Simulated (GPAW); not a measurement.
# NdAs (P4/mmm) in GPAW: reference runs

How does NdAs come out in PBE? The cell is run as given.

All numbers are computed with GPAW 26.7.0; they aren't measurements. Logs are shortened: lines on timing, memory, paths and dates and some standing lists are left out, and cuts for length are marked. The log counts tension as positive stress, the text compression.

## (1) Starting point

Symmetry: P4/mmm, No. 123, tetragonal system. The conventional cell has a = 3.884 Å, b = 3.884 Å, c = 3.277 Å, α = 90.00°, β = 90.00°, γ = 90.00°. Nd (site symmetry 4/mmm) is surrounded by 8 As at 3.20 Å and 2 Nd at 3.28 Å. As (site symmetry 4/mmm) is surrounded by 8 Nd at 3.20 Å and 2 As at 3.28 Å.

The cell comes from a database or a generator and needn't be the stable form of this composition.

## (2) Single point, PBE, collinear spin, ferromagnetic start

run.py reads:

```python
from ase import Atoms
from ase.dft.bandgap import bandgap
from ase.io import write
from ase.units import Bohr, GPa
from gpaw import GPAW, PW
from gpaw.elf import elf_from_dft_calculation

atoms = Atoms(['Nd', 'As'],
              cell=[[3.88381, 0.0, 0.0],
                    [0.0, 3.88381, 0.0],
                    [0.0, 0.0, 3.276625]],
              scaled_positions=[[0.0, 0.0, 0.0],
                                [0.5, 0.5, 0.5]],
              pbc=True)
atoms.set_initial_magnetic_moments([3.0, 0.0])

calc = GPAW(mode=PW(800),
            xc='PBE',
            kpts={'size': (7, 7, 8), 'gamma': True},
            occupations={'name': 'fermi-dirac', 'width': 0.05},
            nbands=22,
            convergence={'density': 1e-05, 'energy': 1e-05},
            maxiter=150,
            txt='gpaw.txt')
atoms.calc = calc
energy = atoms.get_potential_energy()
forces = atoms.get_forces()
stress = atoms.get_stress()
calc.write('gs.gpw')
write('result.traj', atoms)
print(f'Energy: {energy:.6f} eV')
print('Forces (eV/A):')
print(forces.round(4))
print('Stress (GPa):', (stress / GPa).round(3))
print('Moments:', calc.get_magnetic_moments().round(3))
print('Fermi level:', round(calc.get_fermi_level(), 4), 'eV')
print(f'Gap: {bandgap(calc)[0]:.4f} eV, direct: {bandgap(calc, direct=True)[0]:.4f} eV')

# fields on the real-space grid
write('density.cube', atoms, data=calc.get_pseudo_density() * Bohr**3)
write('potential.cube', atoms, data=calc.get_electrostatic_potential())
write('spin.cube', atoms, data=(calc.get_pseudo_density(spin=0) - calc.get_pseudo_density(spin=1)) * Bohr**3)
write('elf.cube', atoms, data=elf_from_dft_calculation(calc).data)
```

Potentials or basis: GPAW PAW data sets (gpaw-data 1.2.1), pw.

Launch:

```sh
OMP_NUM_THREADS=1 python run.py
```

gpaw.txt:

```text
__  _  _
 | _ |_)|_||  |
 |__||  | ||/\| - 26.7.0

Input parameters:
  mode=PW(ecut=800.0),
  convergence={'density': 1e-05, 'energy': 1e-05},
  kpts=MonkhorstPack(size=(7, 7, 8), gamma=True),
  maxiter=150,
  nbands=22,
  occupations=Occupations(name='fermi-dirac', width=0.05),
  xc=XC(name='PBE')

Diagonalizing LCAO Hamiltonian
Converting LCAO to pw mode
   .---------.
  /|         |
 * |         |
 | |   As    |
 | .---------.
 |/         /
 Nd--------*

Atoms  # Å, Bohr magnetons
|   | symbol |        x |        y |        z |    initial magnetic moments |
|---|--------|----------|----------|----------|-----------------------------|
| 0 |     Nd | 0.000000 | 0.000000 | 0.000000 | ( 0.0000,  0.0000,  3.0000) |
| 1 |     As | 1.941905 | 1.941905 | 1.638313 | ( 0.0000,  0.0000,  0.0000) |

Unit cell  # Å
| periodic |        x |        y |        z |  lengths |    angles |
|----------|----------|----------|----------|----------|-----------|
|      yes | 3.883810 | 0.000000 | 0.000000 | 3.883810 | 90.000000 |
|      yes | 0.000000 | 3.883810 | 0.000000 | 3.883810 | 90.000000 |
|      yes | 0.000000 | 0.000000 | 3.276625 | 3.276625 | 90.000000 |

Number of symmetries: 16
Symmetry operations  # r_c * U_cc + t_c -> r_c
|    | kind |            matrix            |
|----|------|------------------------------|
|  0 |  E   |  1, 0, 0,  0, 1, 0,  0, 0, 1 |
|  1 |  σ   |  1, 0, 0,  0, 1, 0,  0, 0,-1 |
|  2 |  σ   |  1, 0, 0,  0,-1, 0,  0, 0, 1 |
|  3 |  C2  |  1, 0, 0,  0,-1, 0,  0, 0,-1 |
|  4 |  σ   |  0, 1, 0,  1, 0, 0,  0, 0, 1 |
|  5 |  C2  |  0, 1, 0,  1, 0, 0,  0, 0,-1 |
|  6 |  C4  |  0, 1, 0, -1, 0, 0,  0, 0, 1 |
|  7 |  S4  |  0, 1, 0, -1, 0, 0,  0, 0,-1 |
|  8 |  C4  |  0,-1, 0,  1, 0, 0,  0, 0, 1 |
|  9 |  S4  |  0,-1, 0,  1, 0, 0,  0, 0,-1 |
| 10 |  σ   |  0,-1, 0, -1, 0, 0,  0, 0, 1 |
| 11 |  C2  |  0,-1, 0, -1, 0, 0,  0, 0,-1 |
| 12 |  σ   | -1, 0, 0,  0, 1, 0,  0, 0, 1 |
| 13 |  C2  | -1, 0, 0,  0, 1, 0,  0, 0,-1 |
| 14 |  C2  | -1, 0, 0,  0,-1, 0,  0, 0, 1 |
| 15 |  i   | -1, 0, 0,  0,-1, 0,  0, 0,-1 |

BZ-sampling:
  Number of BZ points: 392
  Number of IBZ points: 50

  Monkhorst-Pack size: [7, 7, 8]
  Monkhorst-Pack shift: [0.0, 0.0, 0.0625]

K-points  # in reciprocal-cell coordinates
|     |                                coordinates |     weight |
|-----|--------------------------------------------|------------|
|   0 | (  0.00000000,   0.00000000,   0.00000000) | 0.00255102 |
|   1 | (  0.00000000,   0.00000000,   0.12500000) | 0.00510204 |
|   2 | (  0.00000000,   0.00000000,   0.25000000) | 0.00510204 |
|   3 | (  0.00000000,   0.00000000,   0.37500000) | 0.00510204 |
|   4 | (  0.00000000,   0.00000000,   0.50000000) | 0.00255102 |
|   5 | (  0.14285714,   0.00000000,   0.00000000) | 0.01020408 |
|   6 | (  0.14285714,   0.00000000,   0.12500000) | 0.02040816 |
|   7 | (  0.14285714,   0.00000000,   0.25000000) | 0.02040816 |
|   8 | (  0.14285714,   0.00000000,   0.37500000) | 0.02040816 |
|   9 | (  0.14285714,   0.00000000,   0.50000000) | 0.01020408 |
| ... |                                            |            |
|  49 | (  0.42857143,   0.42857143,   0.50000000) | 0.01020408 |

Plane wave coefficients: 2559
Cutoff: 800.0 eV

Spin-components: 2 (collinear spins)
Bands:           22
Projectors:      13
Spin-degeneracy: 1
Datatype:        complex128

Parallelization:
  kpt:    1
  domain: 1
  band:   1

Density:
  Valence electrons: 19.0
  Components: 2
  Grid points: [27 27 24]
  Charge: 0.0  # |e|

Potential:
  Grid points: [27 27 24]

species:
  Nd:
    name:    Neodymium
    Z:       60.0
    valence: 14
    core:    46
    charge:  0.0  # [|e|]
    compensation charges:
      type: gauss
      rc: 0.35  # [Å]
      lmax: 2
    cutoffs:
      filter: 1.17  # [Å]
      core: 2.04  # [Å]
    projectors
    | kind |    occ | energy [eV] | rcut [Å] |
    |------|--------|-------------|----------|
    |   5s |  2.000 |     -40.464 |    1.164 |
    |   6s |  2.000 |      -3.502 |    1.164 |
    |   5p |  6.000 |     -22.090 |    1.164 |
    |   6p |  0.000 |      -1.232 |    1.164 |
    |   5d |  0.000 |      -1.918 |    1.164 |
    |   4f |  4.000 |      -1.747 |    1.164 |
    |    d |        |      25.294 |    1.164 |
    |    f |        |      25.464 |    1.164 |

    Using partial waves for Nd as LCAO basis

  As:
    name:    Arsenic
    Z:       33.0
    valence: 5
    core:    28
    charge:  0.0  # [|e|]
    compensation charges:
      type: gauss
      rc: 0.33  # [Å]
      lmax: 2
    cutoffs:
      filter: 1.87  # [Å]
      core: 2.96  # [Å]
    projectors
    | kind |    occ | energy [eV] | rcut [Å] |
    |------|--------|-------------|----------|
    |   4s |  2.000 |     -14.487 |    1.058 |
    |   4p |  3.000 |      -5.196 |    1.058 |
    |    s |        |      12.725 |    1.058 |
    |    p |        |      22.016 |    1.058 |
    |    d |        |       0.000 |    1.058 |

    Using partial waves for As as LCAO basis

Reference energy: -323383.868127  # eV

eigensolver:
  PPCG
  Converge bands: occupied
  niter=2

density mixing:
  MSR1-Mixer
  Pratt-step length: 0.05
  Maximum mixing coefficient: 0.75
  Old densities: 10
  SVD Regularization: 0.005
  Good broyden scale: 1.0
  Trust region scale: 1.0
  Backstep threshold: 4.0
  History deletion threshold: 6.0
  Fourier metric: weight=20.0, sigma=0.015

occupation numbers:
  Fermi-Dirac:
    width: 0.0500  # eV

poisson solver:
  ecut: 6400.0  # eV

xc functional:
  name: PBE with 2 nearest neighbor stencil

convergence criteria:
- Maximum integral of absolute [dens]ity change: 1e-05 electrons / valence electron
- Maximum [total energy] change in last 3 cyles: 1e-05 eV / valence electron
- Maximum integral of absolute [eigenst]ate change: 4e-08 eV^2 / valence electron
maximum number of iterations: 150

SCF iterations
|iter     | |      energy | eigst |  dens |  magmom |
|---------|-|-------------|-------|-------|---------|
|iter:   1| |  -22.172992 | +0.02 |       |  +3.0058|
|iter:   2| |  -14.502341 | -1.11 | -0.33 |  +2.8829|
|iter:   3| |  -14.031094 | -0.38 | -0.56 |  +2.7715|
|iter:   4| |  -12.293054 | -1.27 | -0.49 |  +2.9310|
|iter:   5| |  -12.358019 | -2.49 | -1.18 |  +3.1005|
|iter:   6| |  -12.506063 | -2.67 | -1.12 |  +3.3821|
|iter:   7| |  -12.374913 | -2.69 | -1.09 |  +3.4914|
|iter:   8| |  -12.371369 | -3.94 | -1.69 |  +3.5136|
|iter:   9| |  -12.371058 | -3.39 | -1.83 |  +3.5431|
|iter:  10| |  -12.372145 | -3.93 | -2.23 |  +3.5646|
|iter:  11| |  -12.372310 | -4.76 | -2.46 |  +3.5770|
|iter:  12| |  -12.372302c| -6.06 | -2.91 |  +3.5790|
|iter:  13| |  -12.372372c| -5.81 | -3.27 |  +3.5832|
|iter:  14| |  -12.372382c| -7.07 | -3.99 |  +3.5838|
|iter:  15| |  -12.372386c| -7.67c| -4.45 |  +3.5841|
|iter:  16| |  -12.372384c| -8.66c| -5.01c|  +3.5841|

Converged in 16 steps
Energy contributions relative to reference atoms: (reference = -323383.868127)

Energy contributions:
  Kinetic:         -31.886609
  Coulomb:          26.031891
  Zero:              1.489463
  External:          0.000000
  Xc:               -7.943740
  Entropy:          -0.126778
  Spinorbit:         0.000000
  ----------------------------
  Free energy:     -12.435773
  Extrapolated:    -12.372384

dipole moment: (-23.703792, -23.703792, -19.998001)  # |e|*Ang

Total magnetic moment: (0.000000, 0.000000, 3.584100)

Local magnetic moments
|        x |        y |         z |
|----------|----------|-----------|
| 0.000000 | 0.000000 |  3.259886 |  # Nd   0
| 0.000000 | 0.000000 | -0.067505 |  # As   1

Fermi level: 9.482
Eigenvalues  # (at kpt = [0.000, 0.000, 0.000])
| band index |      eig [eV] | occ [0-1] |      eig [eV] | occ [0-1] |
|------------|---------------|-----------|---------------|-----------|
|          0 |       -27.889 |     1.000 |       -26.259 |     1.000 |
|        ... |               |           |               |           |
|          2 |        -8.922 |     1.000 |        -7.677 |     1.000 |
|          3 |        -8.367 |     1.000 |        -7.028 |     1.000 |
|          4 |        -1.806 |     1.000 |        -1.826 |     1.000 |
|          5 |         8.547 |     1.000 |         9.005 |     1.000 |
|          6 |         8.577 |     1.000 |         9.005 |     1.000 |
|          7 |         8.577 |     1.000 |         9.235 |     0.993 |
[... 8 lines left out ...]
|         16 |        11.823 |     0.000 |        12.781 |     0.000 |
|         17 |        12.916 |     0.000 |        13.470 |     0.000 |
|        ... |               |           |               |           |
|         21 |        18.809 |     0.000 |        19.098 |     0.000 |

No gap
No difference between direct/indirect transitions

Forces  # eV/Ang
|        x |        y |       z |
|----------|----------|---------|
|  0.00000 |  0.00000 | 0.00000 |  # Nd   0
| -0.00000 | -0.00000 | 0.00000 |  # As   1

Stress tensor  # eV/Ang^3
|        x |        y |        z |
|----------|----------|----------|
| 0.010876 | 0.000000 | 0.000000 |
| 0.000000 | 0.010876 | 0.000000 |
| 0.000000 | 0.000000 | 0.019431 |

# Writing to gs.gpw (mode='')
```

Run time: 2.1 min. Hardware: 1 thread of Arm Neoverse V2, shared host; peak memory 0.31 GiB.

What came out:

```yaml
Free_energy: -12.4358 eV
Pressure: -2.2 GPa
Band_gap_on_the_k_mesh: none (metal or under the smearing width)
Net_moment: 3.58 μB per cell
Site_moments: Nd +3.26; As -0.07 μB
```

Stress tensor (GPa, compression positive):
```
-1.74  0.00  0.00
 0.00 -1.74  0.00
 0.00  0.00 -3.11
```

Levels at points of the mesh, in eV from the Fermi level:
Spin up:
| k point | band 8 | band 9 | band 10 | band 11 | band 12 | band 13 | band 14 | band 15 |
| --- | --- | --- | --- | --- | --- | --- | --- | --- |
| (0.00, 0.00, 0.00) | -0.91 | -0.81 | -0.14 | -0.14 | -0.04 | 0.03 | 0.14 | 0.80 |
| (0.00, 0.00, 0.50) | -1.29 | -0.25 | -0.13 | -0.06 | -0.06 | 0.01 | 0.19 | 0.19 |
Spin down:
```csv
k point,band 5,band 6,band 7,band 8,band 9,band 10,band 11,band 12
"(0.00, 0.00, 0.00)",-11.31,-0.48,-0.48,-0.25,0.31,1.52,2.09,2.09
"(0.00, 0.00, 0.50)",-9.40,-4.58,-1.14,-1.14,1.59,1.60,1.92,2.19
```

Caveat: one-centre terms of the f shell are cut off; the magnetic or orbital state may not be the lowest; spin-orbit coupling is left out, which moves the levels of the heavy elements; without U or exact exchange the f levels are misplaced, which can close gaps and shift moments and volumes. The state reached can hang on the start; a lower one may exist.
